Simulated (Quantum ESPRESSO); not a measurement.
# BaC2 (I4/mmm) in Quantum ESPRESSO: notebook, part 2 of 3

Quantum ESPRESSO 7.5.

## Step 3: Phonons, revPBE

Contents of pw.in:

```
&CONTROL
  calculation = 'scf'
  prefix = 'pwscf'
  outdir = './tmp'
  pseudo_dir = './pseudo'
  tprnfor = .true.
  tstress = .true.
  disk_io = 'low'
/
&SYSTEM
  ibrav = 0
  celldm(1) = 8
  nat = 3
  ntyp = 2
  ecutwfc = 45
  ecutrho = 360
  nbnd = 15
  input_dft = 'revpbe'
  occupations = 'smearing'
  smearing = 'fd'
  degauss = 0.00367493
/
&ELECTRONS
  conv_thr = 6d-10
  electron_maxstep = 120
  mixing_beta = 0.5
/
ATOMIC_SPECIES
Ba   137.3270 ba_pbe_v1.uspp.F.UPF
C     12.0110 c_pbe_v1.2.uspp.F.UPF
CELL_PARAMETERS alat
 -0.5205063999827   0.5205063999827   0.8585245464837
  0.5205063999827  -0.5205063999827   0.8585245464837
  0.5205063999827   0.5205063999827  -0.8585245464837
ATOMIC_POSITIONS crystal
Ba     0.0000000000    0.0000000000    0.0000000000
C      0.4129920000    0.4129920000    0.0000000000
C      0.5870080000    0.5870080000    0.0000000000
K_POINTS automatic
4 4 4 1 1 1
```

Contents of relax.in:

```
&CONTROL
  calculation = 'vc-relax'
  prefix = 'pwscf'
  outdir = './tmp'
  pseudo_dir = './pseudo'
  tprnfor = .true.
  tstress = .true.
  disk_io = 'low'
  nstep = 40
  forc_conv_thr = 0.0001
  etot_conv_thr = 1d-06
/
&SYSTEM
  ibrav = 0
  celldm(1) = 8
  nat = 3
  ntyp = 2
  ecutwfc = 45
  ecutrho = 360
  nbnd = 15
  input_dft = 'revpbe'
  occupations = 'smearing'
  smearing = 'fd'
  degauss = 0.00367493
/
&ELECTRONS
  conv_thr = 6d-10
  electron_maxstep = 120
  mixing_beta = 0.5
/
&IONS
  ion_dynamics = 'bfgs'
/
&CELL
  cell_dynamics = 'bfgs'
  press = 0
  press_conv_thr = 0.2
/
ATOMIC_SPECIES
Ba   137.3270 ba_pbe_v1.uspp.F.UPF
C     12.0110 c_pbe_v1.2.uspp.F.UPF
CELL_PARAMETERS alat
 -0.5205063999827   0.5205063999827   0.8585245464837
  0.5205063999827  -0.5205063999827   0.8585245464837
  0.5205063999827   0.5205063999827  -0.8585245464837
ATOMIC_POSITIONS crystal
Ba     0.0000000000    0.0000000000    0.0000000000
C      0.4129920000    0.4129920000    0.0000000000
C      0.5870080000    0.5870080000    0.0000000000
K_POINTS automatic
4 4 4 1 1 1
```

Contents of scf2.in:

```
&CONTROL
  calculation = 'scf'
  prefix = 'pwscf'
  outdir = './tmp'
  pseudo_dir = './pseudo'
  tprnfor = .true.
  tstress = .true.
  disk_io = 'low'
/
&SYSTEM
  ibrav = 0
  celldm(1) = 8
  nat = 3
  ntyp = 2
  ecutwfc = 45
  ecutrho = 360
  nbnd = 15
  input_dft = 'revpbe'
  occupations = 'fixed'
/
&ELECTRONS
  conv_thr = 1d-13
  electron_maxstep = 120
  mixing_beta = 0.5
  startingpot = 'file'
  startingwfc = 'file'
/
ATOMIC_SPECIES
Ba   137.3270 ba_pbe_v1.uspp.F.UPF
C     12.0110 c_pbe_v1.2.uspp.F.UPF
CELL_PARAMETERS alat
 -0.5256559126249   0.5256559126249   0.8603558609376
  0.5256559126249  -0.5256559126249   0.8603558609376
  0.5256559126249   0.5256559126249  -0.8603558609376
ATOMIC_POSITIONS crystal
Ba     0.0000000000    0.0000000000    0.0000000000
C      0.4131169037    0.4131169037    0.0000000000
C      0.5868830963    0.5868830963    0.0000000000
K_POINTS automatic
4 4 4 1 1 1
```

Contents of ph.in:

```
phonons of BaC2
&INPUTPH
  prefix = 'pwscf'
  outdir = './tmp'
  tr2_ph = 1d-18
  fildyn = 'dyn'
  niter_ph = 90
  alpha_mix(1) = 0.7
  epsil = .true.
/
0.0000000000 0.0000000000 0.0000000000
```

Contents of dynmat.in:

```
&INPUT
  fildyn = 'dyn'
  asr = 'crystal'
  lperm = .true.
  filout = 'dynmat.disp'
  fileig = 'dynmat.eig'
/
```

Contents of dynmat_lo.in:

```
&INPUT
  fildyn = 'dyn'
  asr = 'crystal'
  filout = 'dynmat_lo.disp'
  fileig = 'dynmat_lo.eig'
  q(1) = 1
  q(2) = 0
  q(3) = 0
/
```

Potentials or basis: GBRV 1.5 PBE.

Started as:

```bash
OMP_NUM_THREADS=1 mpirun -n 4 pw.x -nk 2 -in pw.in > pw.out
OMP_NUM_THREADS=1 mpirun -n 4 pw.x -nk 2 -in relax.in > relax.out
OMP_NUM_THREADS=1 mpirun -n 4 pw.x -nk 2 -in scf2.in > scf2.out
OMP_NUM_THREADS=1 mpirun -n 4 ph.x -nk 2 -in ph.in > ph.out
OMP_NUM_THREADS=1 mpirun -n 1 dynmat.x -in dynmat.in > dynmat.out
OMP_NUM_THREADS=1 mpirun -n 1 dynmat.x -in dynmat_lo.in > dynmat_lo.out
```

pw.out:

```text
This program is part of the open-source Quantum ESPRESSO suite
     for quantum simulation of materials; please cite
         "P. Giannozzi et al., J. Phys.:Condens. Matter 21 395502 (2009);
         "P. Giannozzi et al., J. Phys.:Condens. Matter 29 465901 (2017);
         "P. Giannozzi et al., J. Chem. Phys. 152 154105 (2020);
     in publications or presentations arising from this work. More details at

     IMPORTANT: XC functional enforced from input :
     Exchange-correlation= REVPBE
                           (   1   4   4   4   0   0   0)
     Any further DFT definition will be discarded
     Please, verify this is what you really want

     Message from routine setup:
     using ibrav=0 with symmetry is DISCOURAGED, use correct ibrav instead

     K-points division:     npool     =       2
     Subspace diagonalization in iterative solution of the eigenvalue problem:
     a serial algorithm will be used

     --------------------
     sticks:   dense  smooth     PW     G-vecs:    dense   smooth      PW
     Min        1165     582    169                27466     9734    1571
[... 235 lines left out ...]

     the Fermi energy is     5.8951 ev

!    total energy              =     -93.29668155 Ry
     estimated scf accuracy    <          3.8E-10 Ry
     smearing contrib. (-TS)   =      -0.00000000 Ry
     internal energy E=F+TS    =     -93.29668155 Ry

     The total energy is F=E-TS. E is the sum of the following terms:
     one-electron contribution =     -11.88713753 Ry
     hartree contribution      =      13.15379550 Ry
     xc contribution           =     -34.84471591 Ry
     ewald contribution        =     -59.71862362 Ry

     convergence has been achieved in   9 iterations

     negative rho (up, down):  8.862E-02 0.000E+00

     Forces acting on atoms (cartesian axes, Ry/au):

     atom    1 type  1   force =     0.00000000    0.00000000    0.00000000
     atom    2 type  2   force =    -0.00000000   -0.00000000   -0.00042293
     atom    3 type  2   force =     0.00000000    0.00000000    0.00042293

     Total force =     0.000598     Total SCF correction =     0.000022

     Computing stress (Cartesian axis) and pressure

     negative rho (up, down):  8.862E-02 0.000E+00
          total   stress  (Ry/bohr**3)                   (kbar)     P=        8.11
   0.00006215  -0.00000000   0.00000000            9.14       -0.00        0.00
  -0.00000000   0.00006215  -0.00000000           -0.00        9.14       -0.00
   0.00000000  -0.00000000   0.00004118            0.00       -0.00        6.06

=------------------------------------------------------------------------------=
   JOB DONE.
=------------------------------------------------------------------------------=
```

relax.out:

```text
This program is part of the open-source Quantum ESPRESSO suite
     for quantum simulation of materials; please cite
         "P. Giannozzi et al., J. Phys.:Condens. Matter 21 395502 (2009);
         "P. Giannozzi et al., J. Phys.:Condens. Matter 29 465901 (2017);
         "P. Giannozzi et al., J. Chem. Phys. 152 154105 (2020);
[... 515 lines left out ...]
  -0.00000000   0.00000046  -0.00000000           -0.00        0.07       -0.00
  -0.00000000  -0.00000000   0.00000026           -0.00       -0.00        0.04

=------------------------------------------------------------------------------=
   JOB DONE.
=------------------------------------------------------------------------------=
```

Wall time 7.1 min (4 MPI ranks of Intel Xeon at 2.50GHz (Skylake/Cascade Lake), shared host); peak memory 0.64 GiB.

Results:

- Free energy: -1269.3709 eV
- Relaxed volume: 24.05 Å³/atom
- Relaxed cell: a = 4.814 Å, b = 4.814 Å, c = 4.814 Å, α = 124.93°, β = 124.93°, γ = 81.66°
- Space group after relaxing (to 0.05 Å): I4/mmm (No. 139)
- Pressure after relaxing: 0.0 GPa
- Electronic dielectric tensor (diagonal): 3.21, 3.21, 3.70
- Born charges (mean of the diagonal): Ba +2.50; C -1.25 e
- Highest phonon frequency at Γ, LO-TO splitting left out: 1857 cm⁻¹
- Static dielectric tensor (diagonal): 14.76, 14.76, 10.67

The path:
```csv
step,energy change (eV),largest force (eV/Å),pressure (GPa),volume (Å³)
1,0.0000,0.0109,0.81,70.59
2,-0.0013,0.1084,0.54,70.88
3,-0.0025,0.0220,0.45,71.18
4,-0.0036,0.0205,0.21,71.63
5,-0.0041,0.0119,-0.02,72.14
6,-0.0041,0.0074,-0.03,72.17
7,-0.0041,0.0046,-0.03,72.17
8,-0.0042,0.0012,-0.01,72.16
9,-0.0042,0.0001,0.00,72.15
```

Final structure:
```yaml
crystal:
  lattice:
    - [-2.22532, 2.22532, 3.64225]
    - [2.22532, -2.22532, 3.64225]
    - [2.22532, 2.22532, -3.64225]
  atoms:
    - { symbol: Ba, position: [0.00000, 0.00000, 0.00000] }
    - { symbol: C, position: [0.41312, 0.41312, 0.00000] }
    - { symbol: C, position: [0.58688, 0.58688, 0.00000] }
```

Levels at points of the mesh, in eV from the valence-band top:
| k point | band 5 | band 6 | band 7 | band 8 | band 9 | band 10 | band 11 | band 12 | band 13 | band 14 |
| --- | --- | --- | --- | --- | --- | --- | --- | --- | --- | --- |
| (0.12, 0.12, 0.12) | -10.88 | -3.02 | -1.67 | -0.95 | -0.53 | 2.83 | 5.30 | 5.50 | 5.89 | 6.43 |

Phonon frequencies in cm⁻¹ (negative: imaginary):
| q point | frequencies |
| --- | --- |
| (0.000, 0.000, 0.000) | -5 -1 -1 135 135 161 161 171 1857 |

Electronic dielectric tensor:
```
3.21 0.00 0.00
0.00 3.21 0.00
0.00 0.00 3.70
```

Born effective charge tensors (e):
atom 1, Ba
```
2.52 0.00 0.00
0.00 2.52 0.00
0.00 0.00 2.48
```
atom 2, C
```
-1.26  0.00  0.00
 0.00 -1.26  0.00
 0.00  0.00 -1.24
```
atom 3, C
```
-1.26  0.00  0.00
 0.00 -1.26  0.00
 0.00  0.00 -1.24
```

Optical modes at Γ, degenerate ones joined, polar ones without the macroscopic field:
```
cm⁻¹  components  symmetry  active in  IR intensity, summed ((D/Å)²/amu)
 135           2        Eu         IR                              14.34
 161           2        Eg      Raman                               0.00
 171           1       A2u         IR                               6.91
1857           1       A1g      Raman                               0.00
```

Zone-centre frequencies without and with the macroscopic field along x (cm⁻¹):
```
                optical modes in rising order
       without       135 135 161 161 171 1857
with the field       135 161 161 171 291 1857
```

Static dielectric tensor, electrons and zone-centre modes:
```
14.76  0.00  0.00
 0.00 14.76  0.00
 0.00  0.00 10.67
```

Caveat: the potentials were made for another functional, which shifts forces and pressure. The run has no spin-orbit coupling, so splittings on Ba are missing.

## Step 4: Phonons, WC

pw.in, as its differences from that of step 3:

```diff
@@ -17,3 +17,3 @@
   nbnd = 15
-  input_dft = 'revpbe'
+  input_dft = 'wc'
   occupations = 'smearing'
```

relax.in, as its differences from that of step 3:

```diff
@@ -20,3 +20,3 @@
   nbnd = 15
-  input_dft = 'revpbe'
+  input_dft = 'wc'
   occupations = 'smearing'
```

Contents of gamma.in:

```
&CONTROL
  calculation = 'bands'
  prefix = 'pwscf'
  outdir = './tmp'
  pseudo_dir = './pseudo'
  disk_io = 'low'
  verbosity = 'high'
/
&SYSTEM
  ibrav = 0
  celldm(1) = 8
  nat = 3
  ntyp = 2
  ecutwfc = 45
  ecutrho = 360
  nbnd = 15
  input_dft = 'wc'
  occupations = 'smearing'
  smearing = 'fd'
  degauss = 0.00367493
/
&ELECTRONS
  conv_thr = 1d-08
  electron_maxstep = 120
  mixing_beta = 0.5
  diago_full_acc = .true.
  startingwfc = 'random'
/
ATOMIC_SPECIES
Ba   137.3270 ba_pbe_v1.uspp.F.UPF
C     12.0110 c_pbe_v1.2.uspp.F.UPF
CELL_PARAMETERS alat
 -0.5108486969586   0.5108486969586   0.8482072055958
  0.5108486969586  -0.5108486969586   0.8482072055958
  0.5108486969586   0.5108486969586  -0.8482072055958
ATOMIC_POSITIONS crystal
Ba     0.0000000000    0.0000000000    0.0000000000
C      0.4118436347    0.4118436347    0.0000000000
C      0.5881563653    0.5881563653    0.0000000000
K_POINTS crystal
1
0.0 0.0 0.0 1
```

Contents of scf2.in:

```
&CONTROL
  calculation = 'scf'
  prefix = 'pwscf'
  outdir = './tmp'
  pseudo_dir = './pseudo'
  tprnfor = .true.
  tstress = .true.
  disk_io = 'low'
/
&SYSTEM
  ibrav = 0
  celldm(1) = 8
  nat = 3
  ntyp = 2
  ecutwfc = 45
  ecutrho = 360
  nbnd = 15
  input_dft = 'wc'
  occupations = 'fixed'
/
&ELECTRONS
  conv_thr = 1d-13
  electron_maxstep = 120
  mixing_beta = 0.5
  startingpot = 'file'
/
ATOMIC_SPECIES
Ba   137.3270 ba_pbe_v1.uspp.F.UPF
C     12.0110 c_pbe_v1.2.uspp.F.UPF
CELL_PARAMETERS alat
 -0.5108486969586   0.5108486969586   0.8482072055958
  0.5108486969586  -0.5108486969586   0.8482072055958
  0.5108486969586   0.5108486969586  -0.8482072055958
ATOMIC_POSITIONS crystal
Ba     0.0000000000    0.0000000000    0.0000000000
C      0.4118436347    0.4118436347    0.0000000000
C      0.5881563653    0.5881563653    0.0000000000
K_POINTS automatic
4 4 4 1 1 1
```

ph.in is that of step 3.

dynmat.in is that of step 3.

dynmat_lo.in is that of step 3.

Potentials or basis: GBRV 1.5 PBE.

Started as:

```bash
OMP_NUM_THREADS=1 mpirun -n 4 pw.x -nk 2 -in pw.in > pw.out
OMP_NUM_THREADS=1 mpirun -n 4 pw.x -nk 2 -in relax.in > relax.out
OMP_NUM_THREADS=1 mpirun -n 4 pw.x -in gamma.in > gamma.out
OMP_NUM_THREADS=1 mpirun -n 4 pw.x -nk 2 -in scf2.in > scf2.out
OMP_NUM_THREADS=1 mpirun -n 4 ph.x -nk 2 -in ph.in > ph.out
OMP_NUM_THREADS=1 mpirun -n 1 dynmat.x -in dynmat.in > dynmat.out
OMP_NUM_THREADS=1 mpirun -n 1 dynmat.x -in dynmat_lo.in > dynmat_lo.out
```

pw.out:

```text
This program is part of the open-source Quantum ESPRESSO suite
     for quantum simulation of materials; please cite
         "P. Giannozzi et al., J. Phys.:Condens. Matter 21 395502 (2009);
         "P. Giannozzi et al., J. Phys.:Condens. Matter 29 465901 (2017);
         "P. Giannozzi et al., J. Chem. Phys. 152 154105 (2020);
     in publications or presentations arising from this work. More details at

     IMPORTANT: XC functional enforced from input :
     Exchange-correlation= WC
                           (   1   4  11   4   0   0   0)
     Any further DFT definition will be discarded
     Please, verify this is what you really want

     Message from routine setup:
     using ibrav=0 with symmetry is DISCOURAGED, use correct ibrav instead

     K-points division:     npool     =       2
     Subspace diagonalization in iterative solution of the eigenvalue problem:
     a serial algorithm will be used

     --------------------
     sticks:   dense  smooth     PW     G-vecs:    dense   smooth      PW
     Min        1165     582    169                27466     9734    1571
[... 233 lines left out ...]
     4.2856   8.3296   9.9327  10.7190  11.3387  11.5998  11.6262

     the Fermi energy is     5.5859 ev

!    total energy              =     -93.08699721 Ry
     estimated scf accuracy    <          7.9E-11 Ry
     smearing contrib. (-TS)   =      -0.00000000 Ry
     internal energy E=F+TS    =     -93.08699721 Ry

     The total energy is F=E-TS. E is the sum of the following terms:
     one-electron contribution =     -11.74663206 Ry
     hartree contribution      =      12.94513871 Ry
     xc contribution           =     -34.56688024 Ry
     ewald contribution        =     -59.71862362 Ry

     convergence has been achieved in   9 iterations

     negative rho (up, down):  8.847E-02 0.000E+00

     Forces acting on atoms (cartesian axes, Ry/au):

     atom    1 type  1   force =     0.00000000    0.00000000    0.00000000
     atom    2 type  2   force =     0.00000000   -0.00000000   -0.01010446
     atom    3 type  2   force =    -0.00000000   -0.00000000    0.01010446

     Total force =     0.014290     Total SCF correction =     0.000008

     Computing stress (Cartesian axis) and pressure

     negative rho (up, down):  8.847E-02 0.000E+00
          total   stress  (Ry/bohr**3)                   (kbar)     P=      -18.04
  -0.00013335  -0.00000000   0.00000000          -19.62       -0.00        0.00
  -0.00000000  -0.00013335  -0.00000000           -0.00      -19.62       -0.00
  -0.00000000  -0.00000000  -0.00010120           -0.00       -0.00      -14.89

=------------------------------------------------------------------------------=
   JOB DONE.
=------------------------------------------------------------------------------=
```

relax.out:

```text
This program is part of the open-source Quantum ESPRESSO suite
     for quantum simulation of materials; please cite
         "P. Giannozzi et al., J. Phys.:Condens. Matter 21 395502 (2009);
         "P. Giannozzi et al., J. Phys.:Condens. Matter 29 465901 (2017);
         "P. Giannozzi et al., J. Chem. Phys. 152 154105 (2020);
[... 508 lines left out ...]
   0.00000000  -0.00000128   0.00000000            0.00       -0.19        0.00
   0.00000000   0.00000000  -0.00000134            0.00        0.00       -0.20

=------------------------------------------------------------------------------=
   JOB DONE.
=------------------------------------------------------------------------------=
```

Run time: 6.4 min. Hardware: 4 MPI ranks of Intel Xeon at 2.50GHz (Skylake/Cascade Lake), shared host; peak memory 0.64 GiB.

What came out:

* Free energy: -1266.5345 eV
* Relaxed volume: 22.39 Å³/atom
* Relaxed cell: a = 4.717 Å, b = 4.717 Å, c = 4.717 Å, α = 125.42°, β = 125.42°, γ = 80.84°
* Space group after relaxing (to 0.05 Å): I4/mmm (No. 139)
* Pressure after relaxing: 0.0 GPa
* Electronic dielectric tensor (diagonal): 3.46, 3.46, 3.96
* Born charges (mean of the diagonal): Ba +2.52; C -1.26 e
* Highest phonon frequency at Γ, LO-TO splitting left out: 1857 cm⁻¹
* Static dielectric tensor (diagonal): 12.61, 12.61, 9.96

The path:
| step | energy change (eV) | largest force (eV/Å) | pressure (GPa) | volume (Å³) |
| --- | --- | --- | --- | --- |
| 1 | 0.0000 | 0.2598 | -1.80 | 70.59 |
| 2 | -0.0071 | 0.3314 | -1.96 | 69.94 |
| 3 | -0.0214 | 0.0682 | -0.46 | 67.89 |
| 4 | -0.0224 | 0.0180 | 0.02 | 67.23 |
| 5 | -0.0225 | 0.0121 | 0.03 | 67.21 |
| 6 | -0.0227 | 0.0083 | 0.02 | 67.20 |
| 7 | -0.0228 | 0.0026 | 0.01 | 67.18 |
| 8 | -0.0228 | 0.0001 | 0.00 | 67.18 |
| 9 | -0.0228 | 0.0003 | 0.00 | 67.18 |

Final structure:
```yaml
crystal:
  lattice:
    - [-2.16264, 2.16264, 3.59082]
    - [2.16264, -2.16264, 3.59082]
    - [2.16264, 2.16264, -3.59082]
  atoms:
    - { symbol: Ba, position: [0.00000, 0.00000, 0.00000] }
    - { symbol: C, position: [0.41184, 0.41184, 0.00000] }
    - { symbol: C, position: [0.58816, 0.58816, 0.00000] }
```

Phonon frequencies in cm⁻¹ (negative: imaginary):
```tsv
q point	frequencies
(0.000, 0.000, 0.000)	-8 -1 -1 152 152 160 160 189 1857
```

Electronic dielectric tensor:
```
3.46 0.00 0.00
0.00 3.46 0.00
0.00 0.00 3.96
```

Born effective charge tensors (e):
atom 1, Ba
```
2.56 0.00 0.00
0.00 2.56 0.00
0.00 0.00 2.45
```
atom 2, C
```
-1.28  0.00  0.00
 0.00 -1.28  0.00
 0.00  0.00 -1.23
```
atom 3, C
```
-1.28  0.00  0.00
 0.00 -1.28  0.00
 0.00  0.00 -1.23
```

Optical modes at Γ, degenerate ones joined, polar ones without the macroscopic field:
```csv
cm⁻¹,components,symmetry,active in,"IR intensity, summed ((D/Å)²/amu)"
152,2,Eg,Raman,0.00
160,2,Eu,IR,14.82
189,1,A2u,IR,6.79
1857,1,A1g,Raman,0.00
```

Zone-centre frequencies without and with the macroscopic field along x (cm⁻¹):
|  | optical modes in rising order |
| --- | --- |
| without | 152 152 160 160 189 1857 |
| with the field | 152 152 160 189 306 1857 |

Static dielectric tensor, electrons and zone-centre modes:
```
12.61  0.00  0.00
 0.00 12.61  0.00
 0.00  0.00  9.96
```

Caveat: the potentials were made for another functional, which shifts forces and pressure.

[end of part 2 of 3]
